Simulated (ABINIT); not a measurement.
# TiAs (P6_3/mmc) in ABINIT: single point with LDA

Aim: the single point of TiAs with LDA.

Everything below comes from runs of ABINIT 10.8.3 (patched build). Logs are shortened: lines on timing, memory, paths and dates and some standing lists are left out, and cuts for length are marked. The log counts tension as positive stress, the text compression.

## 1. The crystal as given

The structure is hexagonal, space group P6_3/mmc (No. 194). Conventional cell: a = 3.680 Å, b = 3.680 Å, c = 6.024 Å, α = 90.00°, β = 90.00°, γ = 120.00°. Around As (site symmetry -6m2) lie 6 Ti at 2.60 Å. Around Ti (site symmetry -3m) lie 6 As at 2.60 Å.

The cell is a database's computed one.

## 2. Single point, LDA

run.abi reads:

```
# Pseudopotentials
pp_dirpath "./"
pseudos "As.hgh, Ti.hgh"

# Structure
acell 3.6801875022 3.6801875022 6.02366704 Angstrom
rprim
     1.0000000000     0.0000000000     0.0000000000
    -0.5000000000     0.8660254038     0.0000000000
     0.0000000000     0.0000000000     1.0000000000
ntypat 2
znucl 33 22
natom 4
typat 1 1 2 2
xred
     0.3333333333     0.6666666667     0.2500000000
     0.6666666667     0.3333333333     0.7500000000
     0.0000000000     0.0000000000     0.0000000000
     0.0000000000     0.0000000000     0.5000000000

# Plane-wave basis
ecut 870.764360 eV

# k points
kptopt 1
ngkpt 6 6 4
nshiftk 1
shiftk 0.0 0.0 0.0

# Exchange and correlation
ixc 7

# Bands and occupations
nband 13
occopt 3
tsmear 0.05 eV

# SCF cycle
nstep 100
tolvrs 1.0e-10

# Output
iomode 3
prtwf 0
prtden 0
prteig 0
prtebands 0
```

Potentials or basis: HGH LDA.

Launch:

```
abinit run.abi > log 2>&1
```

run.abo:

```text
.Version 10.8.3 of ABINIT
 Symmetries : space group P6_3/m m c (#194); Bravais hP (primitive hexag.)
================================================================================
 Values of the parameters that define the memory need of the present run
     intxc =       0    ionmov =       0      iscf =       7    lmnmax =       6
     lnmax =       6     mgfft =      60  mpssoang =       3    mqgrid =    3001
     natom =       4  nloc_mem =       1    nspden =       1   nspinor =       1
    nsppol =       1      nsym =      24    n1xccc =       0    ntypat =       2
    occopt =       3   xclevel =       1
       mpw =        4140          nfft =       77760          nkpt =          21
================================================================================
================================================================================

--------------------------------------------------------------------------------
------------- Echo of variables that govern the present computation ------------
--------------------------------------------------------------------------------
 -outvars: echo values of preprocessed input variables --------
            acell      6.9545464711E+00  6.9545464711E+00  1.1383080979E+01 Bohr
              amu      7.49215900E+01  4.78800000E+01
             ecut      3.20000000E+01 Hartree
              ixc           7
         kptrlatt        6    0    0      0    6    0      0    0    4
          kptrlen      4.17272788E+01
            natom           4
            nband          13
            ngfft          36      36      60
             nkpt          21
            nstep         100
             nsym          24
           ntypat           2
           occopt           3
           prtden           0
        prtebands           0
           prteig           0
            prtwf           0
            rprim      1.0000000000E+00  0.0000000000E+00  0.0000000000E+00
                      -5.0000000000E-01  8.6602540380E-01  0.0000000000E+00
                       0.0000000000E+00  0.0000000000E+00  1.0000000000E+00
          spgroup         194
           tolvrs      1.00000000E-10
           tsmear      1.83746611E-03 Hartree
            typat      1  1  2  2
           xangst     -2.8930166781E-16  2.1247572451E+00  1.5059167600E+00
                       1.8400937511E+00  1.0623786226E+00  4.5177502800E+00
                      -1.0214572250E-16 -1.7692158114E-16  0.0000000000E+00
                      -1.0214572250E-16 -1.7692158114E-16  3.0118335200E+00
            xcart     -5.4670091993E-16  4.0152092773E+00  2.8457702448E+00
                       3.4772732356E+00  2.0076046386E+00  8.5373107344E+00
                      -1.9302744045E-16 -3.3433333412E-16  0.0000000000E+00
                      -1.9302744045E-16 -3.3433333412E-16  5.6915404896E+00
             xred      3.3333333333E-01  6.6666666667E-01  2.5000000000E-01
                       6.6666666667E-01  3.3333333333E-01  7.5000000000E-01
                      -5.5511151231E-17 -5.5511151231E-17  0.0000000000E+00
                      -5.5511151231E-17 -5.5511151231E-17  5.0000000000E-01
            znucl       33.00000   22.00000

================================================================================

[... 150 lines left out ...]
    4     -0.00000000000000    -0.00000000000000     3.01183352000000

 cartesian forces (hartree/bohr) at end:
    1     -0.00000000000000     0.00000000000000    -0.00000000000000
    2      0.00000000000000    -0.00000000000000    -0.00000000000000
    3     -0.00000000000000    -0.00000000000000    -0.00000000000000
    4     -0.00000000000000    -0.00000000000000    -0.00000000000000
 frms,max,avg= 6.7061143E-29 1.3551219E-28   0.000E+00  0.000E+00  0.000E+00 h/b

 cartesian forces (eV/Angstrom) at end:
    1     -0.00000000000000     0.00000000000000    -0.00000000000000
    2      0.00000000000000    -0.00000000000000    -0.00000000000000
    3     -0.00000000000000    -0.00000000000000    -0.00000000000000
    4     -0.00000000000000    -0.00000000000000    -0.00000000000000
 frms,max,avg= 3.4484226E-27 6.9683170E-27   0.000E+00  0.000E+00  0.000E+00 e/A
 length scales=  6.954546471147  6.954546471147 11.383080979258 bohr
              =  3.680187502200  3.680187502200  6.023667040000 angstroms
 Fermi (or HOMO) energy (hartree) =   0.22663   Average Vxc (hartree)=  -0.36861
 Eigenvalues (hartree) for nkpt=  21  k points:
 kpt#   1, nband= 13, wtk=  0.00694, kpt=  0.0000  0.0000  0.0000 (reduced coord)
  -0.24834   -0.17367    0.00463    0.11935    0.11935    0.17432    0.22198    0.22198
   0.22234    0.22234    0.25493    0.25652    0.25652
      occupation numbers for kpt#   1
   2.00000    2.00000    2.00000    2.00000    2.00000    2.00000    1.85289    1.85289
   1.82377    1.82377    0.00000    0.00000    0.00000
 prteigrs : prtvol=0 or 1, do not print more k-points.

--- !EnergyTerms
iteration_state     : {dtset: 1, }
comment             : Components of total free energy in Hartree
kinetic             :  1.66291844211538E+01
hartree             :  8.84698716301823E-01
xc                  : -5.69899607291176E+00
Ewald energy        : -2.34305622889710E+01
psp_core            :  1.62514058052550E+00
local_psp           : -4.97237352412439E+00
non_local_psp       : -5.04510245487397E+00
internal            : -2.00080106229000E+01
'-kT*entropy'       : -9.22164781444500E-04
total_energy        : -2.00089327876814E+01
total_energy_eV     : -5.44470798455472E+02
band_energy         :  9.44049524239383E-01
...

 Cartesian components of stress tensor (hartree/bohr^3)
  sigma(1 1)=  3.24251612E-04  sigma(3 2)=  0.00000000E+00
  sigma(2 2)=  3.24251612E-04  sigma(3 1)=  0.00000000E+00
  sigma(3 3)=  3.30412070E-04  sigma(2 1)=  0.00000000E+00

-Cartesian components of stress tensor (GPa)         [Pressure= -9.6002E+00 GPa]
- sigma(1 1)=  9.53981178E+00  sigma(3 2)=  0.00000000E+00
- sigma(2 2)=  9.53981178E+00  sigma(3 1)=  0.00000000E+00
- sigma(3 3)=  9.72105871E+00  sigma(2 1)=  0.00000000E+00

== END DATASET(S) ==============================================================
================================================================================

 -outvars: echo values of variables after computation  --------
            acell      6.9545464711E+00  6.9545464711E+00  1.1383080979E+01 Bohr
           etotal     -2.0008932788E+01
            fcart     -9.6794421977E-29  1.2294542828E-28 -0.0000000000E+00
                       1.3551219077E-28 -1.0059171405E-28 -0.0000000000E+00
                      -1.9358884395E-29 -1.1176857117E-29 -0.0000000000E+00
                      -1.9358884395E-29 -1.1176857117E-29 -0.0000000000E+00
            rprim      1.0000000000E+00  0.0000000000E+00  0.0000000000E+00
                      -5.0000000000E-01  8.6602540380E-01  0.0000000000E+00
                       0.0000000000E+00  0.0000000000E+00  1.0000000000E+00
           strten      3.2425161179E-04  3.2425161166E-04  3.3041206987E-04
                       0.0000000000E+00  0.0000000000E+00  0.0000000000E+00
           xangst     -2.8930166781E-16  2.1247572451E+00  1.5059167600E+00
                       1.8400937511E+00  1.0623786226E+00  4.5177502800E+00
                      -1.0214572250E-16 -1.7692158114E-16  0.0000000000E+00
                      -1.0214572250E-16 -1.7692158114E-16  3.0118335200E+00
             xred      3.3333333333E-01  6.6666666667E-01  2.5000000000E-01
                       6.6666666667E-01  3.3333333333E-01  7.5000000000E-01
                      -5.5511151231E-17 -5.5511151231E-17  0.0000000000E+00
                      -5.5511151231E-17 -5.5511151231E-17  5.0000000000E-01
 Calculation completed.
```

It took 69 s on 1 thread of Arm Neoverse V1, shared host; peak memory 0.07 GiB.

Results:

* Free energy: -544.4708 eV
* Band gap on the k mesh: none (metal or under the smearing width)
* Valence electrons inside the program's atomic spheres: As 2.48; Ti 1.79

Levels at points of the mesh, in eV from the Fermi level:
```tsv
k point	band 7	band 8	band 9	band 10	band 11	band 12
(0.00, 0.00, 0.00)	-0.13	-0.13	-0.12	-0.12	0.77	0.81
(0.50, 0.00, 0.00)	-2.93	-1.53	-1.48	0.61	0.89	1.17
(0.00, 0.00, 0.50)	-2.06	-2.06	0.49	0.49	0.49	0.49
(0.50, 0.00, 0.50)	-2.36	-2.36	-0.30	-0.30	1.28	1.31
```

Caveat: the cutoff is too short for stress, so the log's stress isn't used; HGH potentials are hard and often keep d shells in the core, so these values are rough.
